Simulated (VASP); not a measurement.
# A machine-learned force field tested on fresh DFT frames for 6 compounds in the rock-salt structure

PBE, machine-learned force field (refit, tested on fresh DFT frames), VASP 6.6.1. Cutoff, mesh and other numerical settings are chosen for each system.

| System | Temperature the field is meant for (K) | Force error on fresh DFT frames (meV/Å) | Energy error on fresh frames (meV/atom) | Stress error on fresh frames (kbar) | Force error on the frames not used to choose settings (meV/Å) |
|---|---|---|---|---|---|
| PbS | 500 | 14.6 | 0.47 | 0.48 | 15.0 |
| KCl | 680 | 20.3 | 0.83 | 1.02 | 21.2 |
| RbCl | 500 | 2.7 | 0.06 | 0.05 | 2.6 |
| MgSe | 780 | 13.0 | 0.34 | 0.56 | 12.8 |
| PbSe | 300 | 9.8 | 0.25 | 0.30 | 10.2 |
| KI | 300 | 6.5 | 0.14 | 0.13 | 7.0 |

Limits: noted for KCl, RbCl, MgSe, KI: the test rests on 8 frames at one temperature; noted for PbS, PbSe: the test rests on 14 frames at one temperature.

## Input for RbCl

INCAR.step1:
```
ML_LMLFF = T
ML_MODE = refit
LWAVE = F
LCHARG = F
```

INCAR.step2:
```
ML_LMLFF = T
ML_MODE = run
LWAVE = F
LCHARG = F
IBRION = 0
NSW = 4000
POTIM = 2
TEBEG = 500
TEEND = 500
ISYM = 0
MDALGO = 3
LANGEVIN_GAMMA = 10 10
ISIF = 2
RANDOM_SEED = 4711 0 0
ML_OUTBLOCK = 10
ML_IERR = 50
```

INCAR.step3:
```
PREC = Normal
ENCUT = 340
EDIFF = 1E-6
ISMEAR = 0
SIGMA = 0.05
ALGO = Normal
LREAL = Auto
LASPH = T
NELM = 80
NELMIN = 4
LWAVE = F
LCHARG = F
GGA = PE
KPAR = 4
NCORE = 2
IBRION = 11
ISIF = 2
NSW = 8
ISYM = 0
```

INCAR.step4:
```
ML_LMLFF = T
ML_MODE = run
LWAVE = F
LCHARG = F
IBRION = 11
ISIF = 2
NSW = 8
ISYM = 0
ML_IERR = 1
ML_OUTPUT_MODE = 1
```

KPOINTS.step1:
```
k-points
0
Gamma
  1 1 1
```

KPOINTS.step3:
```
k-points
0
Monkhorst-Pack
  2 2 2
```

POSCAR.step1:
```
RbCl
1.0
    0.0000000000      6.5480000000      6.5480000000
    6.5480000000      0.0000000000      6.5480000000
    6.5480000000      6.5480000000      0.0000000000
Rb Cl
8 8
Direct
    0.0000000000      0.0000000000      0.0000000000
    0.0000000000      0.0000000000      0.5000000000
    0.0000000000      0.5000000000      0.0000000000
    0.0000000000      0.5000000000      0.5000000000
    0.5000000000      0.0000000000      0.0000000000
    0.5000000000      0.0000000000      0.5000000000
    0.5000000000      0.5000000000      0.0000000000
    0.5000000000      0.5000000000      0.5000000000
    0.2500000000      0.2500000000      0.2500000000
    0.2500000000      0.2500000000      0.7500000000
    0.2500000000      0.7500000000      0.2500000000
    0.2500000000      0.7500000000      0.7500000000
    0.7500000000      0.2500000000      0.2500000000
    0.7500000000      0.2500000000      0.7500000000
    0.7500000000      0.7500000000      0.2500000000
    0.7500000000      0.7500000000      0.7500000000
```

POSCAR.step2:
```
RbCl
1.0
    0.000000000000      6.548007474268      6.548007474268
    6.548007474268      0.000000000000      6.548007474268
    6.548007474268      6.548007474268      0.000000000000
Rb Cl
8 8
Direct
    0.000000000000      0.000000000000      0.000000000000
    0.000000000000      0.000000000000      0.500000000000
    0.000000000000      0.500000000000      0.000000000000
    0.000000000000      0.500000000000      0.500000000000
    0.500000000000      0.000000000000      0.000000000000
    0.500000000000      0.000000000000      0.500000000000
    0.500000000000      0.500000000000      0.000000000000
    0.500000000000      0.500000000000      0.500000000000
    0.250000000000      0.250000000000      0.250000000000
    0.250000000000      0.250000000000      0.750000000000
    0.250000000000      0.750000000000      0.250000000000
    0.250000000000      0.750000000000      0.750000000000
    0.750000000000      0.250000000000      0.250000000000
    0.750000000000      0.250000000000      0.750000000000
    0.750000000000      0.750000000000      0.250000000000
    0.750000000000      0.750000000000      0.750000000000
```

POSCAR.step3:
```
RbCl
1.0
    0.000000000000      6.548007000000      6.548007000000
    6.548007000000      0.000000000000      6.548007000000
    6.548007000000      6.548007000000      0.000000000000
Rb Cl
8 8
Direct
    0.023312880000     -0.007767860000     -0.016236660000
    0.049569480000     -0.050928830000      0.458938340000
   -0.047223730000      0.459043700000      0.022817120000
    0.012952900000      0.485383690000      0.491731710000
    0.508748990000      0.017259010000     -0.008897660000
    0.478447100000     -0.041502700000      0.537665220000
    0.490170720000      0.492436500000     -0.001464060000
    0.481450310000      0.504180820000      0.463695040000
    0.221264230000      0.221524690000      0.270077280000
    0.252944050000      0.243954150000      0.727876010000
    0.283939900000      0.777812800000      0.170461570000
    0.251179530000      0.684079700000      0.770431690000
    0.723185800000      0.189125130000      0.246409510000
    0.791910510000      0.263570090000      0.677572260000
    0.713012010000      0.731056130000      0.265044130000
    0.741200830000      0.742045520000      0.753784820000
```

POSCAR.test:
```
 -0.089094540000    0.046216980000   -0.012468360000
 -0.042302200000    0.038386760000    0.469688850000
 -0.056196040000    0.484327390000   -0.010513800000
 -0.036648460000    0.533502490000    0.441400940000
  0.418544200000    0.030833220000   -0.053251830000
  0.410321460000    0.026291130000    0.470476620000
  0.444521150000    0.552298300000   -0.025174720000
  0.437876180000    0.518308110000    0.521952620000
  0.227739810000    0.258143480000    0.184613150000
  0.181861260000    0.288910390000    0.701948810000
  0.187408540000    0.812362240000    0.222825900000
  0.189936140000    0.744693690000    0.775759670000
  0.668197380000    0.226215230000    0.271420990000
  0.755896590000    0.277471610000    0.696054490000
  0.704167890000    0.760183920000    0.202857950000
  0.696188330000    0.775822670000    0.700769630000

 -0.106638770000   -0.003667250000    0.022618010000
 -0.086882040000   -0.022437780000    0.513153660000
 -0.083869250000    0.511069440000   -0.012139950000
 -0.103872930000    0.466740190000    0.562369620000
  0.446975650000   -0.053192420000    0.015665370000
  0.441101390000   -0.006896210000    0.478263150000
  0.373161290000    0.484185740000    0.020212500000
  0.403113590000    0.465346220000    0.506018510000
  0.166772030000    0.215604880000    0.286911020000
  0.197434880000    0.194164210000    0.759272440000
  0.150150670000    0.703197120000    0.287501580000
  0.150045910000    0.759787570000    0.737328110000
  0.666281150000    0.256076190000    0.272624260000
  0.639498090000    0.214927300000    0.801270740000
  0.678723630000    0.666466300000    0.296270190000
  0.633868730000    0.719841200000    0.793211240000

 -0.027102100000   -0.018604480000    0.014710310000
 -0.028154530000   -0.067368150000    0.509975530000
 -0.036292530000    0.490930570000    0.023536130000
 -0.049692500000    0.470760460000    0.520792460000
  0.468519720000   -0.049666870000    0.038956060000
  0.445105000000   -0.018544510000    0.548038140000
  0.441981630000    0.469124160000    0.006197770000
  0.480687760000    0.482360810000    0.482214780000
  0.157084340000    0.220520810000    0.308670270000
  0.261447910000    0.210174480000    0.777647090000
  0.217215120000    0.713620900000    0.228820370000
  0.199702750000    0.741779230000    0.751358850000
  0.697765430000    0.208737580000    0.277250890000
  0.710447540000    0.208816040000    0.753074420000
  0.697852580000    0.752486580000    0.285812730000
  0.696434910000    0.708785690000    0.812588580000

 -0.067540750000   -0.026583240000    0.022697150000
  0.002970110000   -0.124410330000    0.556920150000
 -0.060541920000    0.503686450000    0.010855530000
 -0.021396740000    0.430349840000    0.479348720000
  0.430022520000   -0.032133300000    0.036768140000
  0.465252470000   -0.034403570000    0.545180480000
  0.452077130000    0.459117910000    0.048253410000
  0.444587430000    0.427327670000    0.531972260000
  0.203426150000    0.190238680000    0.271832880000
  0.206107480000    0.228751300000    0.752172730000
  0.175344770000    0.692251780000    0.290137510000
  0.214553800000    0.717164820000    0.789966840000
  0.737272230000    0.172721490000    0.289664450000
  0.689960090000    0.224722440000    0.787849920000
  0.642601170000    0.705417090000    0.289243550000
  0.692150350000    0.713882290000    0.766067430000

 -0.096406900000   -0.025281550000    0.041558330000
 -0.111119610000   -0.022613430000    0.537078740000
 -0.055182760000    0.453476070000    0.013968240000
 -0.085830310000    0.447263580000    0.537665360000
  0.373414070000   -0.059876050000    0.054609650000
  0.400212920000   -0.019743970000    0.548456270000
  0.417925100000    0.451482980000    0.046170450000
  0.427628180000    0.508230920000    0.506594100000
  0.162097890000    0.177584960000    0.309142860000
  0.192852540000    0.247178950000    0.730313770000
  0.148243840000    0.686051820000    0.290380200000
  0.149848290000    0.749481580000    0.753283800000
  0.663109760000    0.248374250000    0.280802470000
  0.633006210000    0.214844380000    0.800847370000
  0.673867930000    0.735641540000    0.249974060000
  0.636908780000    0.696386800000    0.798886290000

 -0.107213670000    0.002461490000    0.067422740000
 -0.122726840000   -0.034009040000    0.609076390000
 -0.136683020000    0.447092240000    0.104372360000
 -0.140335070000    0.503668620000    0.549687470000
  0.387888730000   -0.002957210000    0.042224420000
  0.367250750000   -0.033062700000    0.585852620000
  0.348510030000    0.509134220000    0.041937900000
  0.392010230000    0.460931900000    0.544141340000
  0.092712180000    0.229853800000    0.345421940000
  0.109929480000    0.254572240000    0.792105070000
  0.136226160000    0.734596980000    0.303964720000
  0.106380190000    0.710334240000    0.824182530000
  0.608293650000    0.217671850000    0.335338370000
  0.670013050000    0.215386960000    0.814093090000
  0.618621320000    0.780214450000    0.299279670000
  0.645356080000    0.707284810000    0.846518190000

 -0.121065290000   -0.010276250000    0.075450170000
 -0.105826490000   -0.040457270000    0.523699310000
 -0.146174770000    0.477953130000    0.077171580000
 -0.127778640000    0.472951930000    0.555531120000
  0.378491360000    0.025416490000    0.017789350000
  0.312608710000   -0.021275560000    0.568227510000
  0.382287280000    0.467721840000    0.056603220000
  0.411191260000    0.450902480000    0.558157210000
  0.105751400000    0.243893430000    0.268222080000
  0.152609720000    0.220427410000    0.791697790000
  0.184321620000    0.725853470000    0.300053590000
  0.132701120000    0.672679280000    0.829300960000
  0.624109050000    0.227063080000    0.325206010000
  0.638423180000    0.217987880000    0.806342130000
  0.632935220000    0.745185000000    0.274688700000
  0.594866910000    0.769626780000    0.741519750000
```

1 further input file isn't shown.

Commands (each step's output is kept before the next begins):
```
cat potpaw_PBE.64/Rb_pv/POTCAR potpaw_PBE.64/Cl/POTCAR > POTCAR
cp ../ML_AB.train ML_AB
cp INCAR.step1 INCAR
cp KPOINTS.step1 KPOINTS
cp POSCAR.step1 POSCAR
mpirun -np 8 vasp_gam > vasp.out
cp ML_FFN ../ML_FF.fit
cp ML_FFN ML_FF
cp INCAR.step2 INCAR
cp POSCAR.step2 POSCAR
mpirun -np 8 vasp_gam > vasp.out
# POSCAR.test: 7 further structures after the one in POSCAR, taken evenly from XDATCAR of a force-field run
cp INCAR.step3 INCAR
cp KPOINTS.step3 KPOINTS
cp POSCAR.step3 POSCAR
mpirun -np 8 vasp_std < POSCAR.test > vasp.out
# POSCAR.test: 7 further structures after the one in POSCAR, taken evenly from XDATCAR of a force-field run
cp INCAR.step4 INCAR
cp KPOINTS.step1 KPOINTS
mpirun -np 8 vasp_gam < POSCAR.test > vasp.out
```

Timing: 6 timed runs behind this (inputs of 16 to 24 atoms) needed 1.8 to 6.1 min of wall time each (median 2.4 min), on 4 to 8 MPI ranks of various AMD EPYC and Intel Xeon processors. The hosts were shared, so the times are rough.
